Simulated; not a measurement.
Si7Ge: a jump of Li

The calculation used an electronic-structure code, DFT PBE, scalar-relativistic, plane waves, PAW. Run with 420 eV cutoff, 3×3×3 k-mesh, Gaussian smearing of 0.02 eV, no spin polarisation.

In a supercell of 16 host sites with charge +1, interstitial Li hops to an equivalent place, moving 3.84 Å between the relaxed ends. Climbing-image nudged elastic band at fixed cell with images 0 (start) to 6 (end), the path measured over all atoms, converged to 0.05 eV/Å; the order of the saddle wasn't checked, and the small cell leaves errors of about a tenth of an eV.

Command:

```bash
dft run input.yaml --threads 4 --pin off --max-ram 10240MiB --backend cpu --events-out ev --progress --plain --runs-dir out
```

Input:

```yaml
crystal:
  lattice:
    - [-5.5007066959, 5.5007066959, 0.0]
    - [0.0, 5.5007066959, -5.5007066959]
    - [-5.5007066959, 0.0, -5.5007066959]
  atoms:
    - { symbol: Si, position: [0.6277691732, 0.6233121233, 0.1180513609] }
    - { symbol: Si, position: [0.123407244, 0.1276122986, 0.6224539028] }
    - { symbol: Si, position: [0.5012699803, 0.0014359244, 0.5012522078] }
    - { symbol: Si, position: [8.817e-07, 0.5000062651, 7.545e-07] }
    - { symbol: Si, position: [0.5012963188, 0.0014639238, -0.0071621605] }
    - { symbol: Si, position: [-8.817e-07, 0.4999966891, 0.4969049683] }
    - { symbol: Si, position: [0.4968980267, 0.5000033109, -7.545e-07] }
    - { symbol: Si, position: [-0.0071063087, 0.0014510254, 0.5012655685] }
    - { symbol: Si, position: [0.6277637994, 0.6232936136, 0.6277645752] }
    - { symbol: Si, position: [0.1234234037, 0.1276245824, 0.1233911168] }
    - { symbol: Si, position: [0.6263049983, 0.1179921774, 0.6262495578] }
    - { symbol: Si, position: [0.1259299971, 0.6191081043, 0.1259368811] }
    - { symbol: Si, position: [0.1180648743, 0.6233020883, 0.6277677918] }
    - { symbol: Si, position: [0.6224627258, 0.1276201545, 0.123383199] }
    - { symbol: Ge, position: [0.0004094221, -0.0043170983, 0.0004006225] }
    - { symbol: Ge, position: [0.5024915031, 0.4894264817, 0.5024838792] }
    - { symbol: Li, position: [0.3754298422, 0.8706230234, 0.3753422264] }
total_charge: 1
basis:
  ecutwfc: 420
  xc_grid: 2
kpoints:
  mp_grid: { grid: [3, 3, 3], shift: [0.0, 0.0, 0.0] }
hamiltonian:
  xc: pbe
scf:
  occupations: { method: gaussian, width: 0.02 }
output:
  forces: true
neb:
  images: 5
  f_tol: 0.05
  max_iterations: 70
  order_check: false
  final_atoms:
    - { symbol: Si, position: [0.6277645752, 0.6277637994, 0.1211780118] }
    - { symbol: Si, position: [0.1233911168, 0.1234234037, 0.6255608971] }
    - { symbol: Si, position: [0.5012655685, -0.0071063087, 0.5043897148] }
    - { symbol: Si, position: [-7.545e-07, 0.4968980267, 0.0030994169] }
    - { symbol: Si, position: [0.4969049683, -8.817e-07, 0.0030992243] }
    - { symbol: Si, position: [-0.0071621605, 0.5012963188, 0.5044019179] }
    - { symbol: Si, position: [0.5012522078, 0.5012699803, -0.0039581125] }
    - { symbol: Si, position: [7.545e-07, 8.817e-07, 0.4999920987] }
    - { symbol: Si, position: [0.6262495578, 0.6263049983, 0.6294532664] }
    - { symbol: Si, position: [0.1259368811, 0.1259299971, 0.1290250176] }
    - { symbol: Si, position: [0.6277677918, 0.1180648743, 0.6308652455] }
    - { symbol: Si, position: [0.123383199, 0.6224627258, 0.1265339207] }
    - { symbol: Si, position: [0.1180513609, 0.6277691732, 0.6308673427] }
    - { symbol: Si, position: [0.6224539028, 0.123407244, 0.1265265546] }
    - { symbol: Ge, position: [0.0004006225, 0.0004094221, 0.0035070537] }
    - { symbol: Ge, position: [0.5024838792, 0.5024915031, 0.5055981361] }
    - { symbol: Li, position: [0.3753422264, 0.3754298422, 0.378604908] }
```

Course of the band:

```csv
iteration,largest band force (eV/Å),climbing image,energies over image 0 (eV)
1,21.937,none,0.000 1.019 5.018 8.452 5.017 1.019 0.000
2,15.764,none,0.000 0.603 3.099 5.412 3.098 0.603 0.000
3,7.017,none,0.000 0.377 1.361 2.134 1.361 0.376 0.000
4,3.949,none,0.000 0.339 0.772 1.081 0.772 0.338 0.000
5,2.137,none,0.000 0.345 0.490 0.477 0.490 0.345 0.000
6,1.117,none,0.000 0.353 0.434 0.169 0.434 0.352 0.000
7,0.478,4,0.000 0.367 0.402 0.021 0.402 0.366 0.000
8,0.400,4,0.000 0.411 0.305 0.019 0.500 0.301 0.000
9,2.067,4,0.000 0.452 0.199 0.456 0.520 0.231 0.000
10,0.411,4,0.000 0.435 0.239 0.079 0.515 0.243 0.000
11,0.051,4,0.000 0.429 0.253 0.062 0.515 0.241 0.000
12,0.013,4,0.000 0.428 0.257 0.061 0.515 0.242 0.000
```

Final band:

```tsv
image	path (Å)	E − E(0) (eV)	Li x (Å)	Li y (Å)	Li z (Å)	force on Li (eV/Å)
0	0.00	0.000	-4.130	6.854	-6.854	0.00
1	0.90	0.428	-3.665	6.369	-6.372	0.50
2	1.80	0.257	-3.161	5.843	-5.849	0.68
3	2.70	0.061	-2.956	5.322	-5.330	0.47
4	3.60	0.515	-3.495	4.818	-4.830	0.00
5	4.22	0.242	-3.841	4.452	-4.467	0.65
6	4.83	0.000	-4.147	4.130	-4.148	0.00
```

Barrier 0.51 eV. It took 8.1 min on 4 threads of Intel(R) Xeon(R) Platinum 8259CL CPU @ 2.50GHz (Skylake/Cascade Lake), with other jobs on the host, peak memory 1.7 GiB.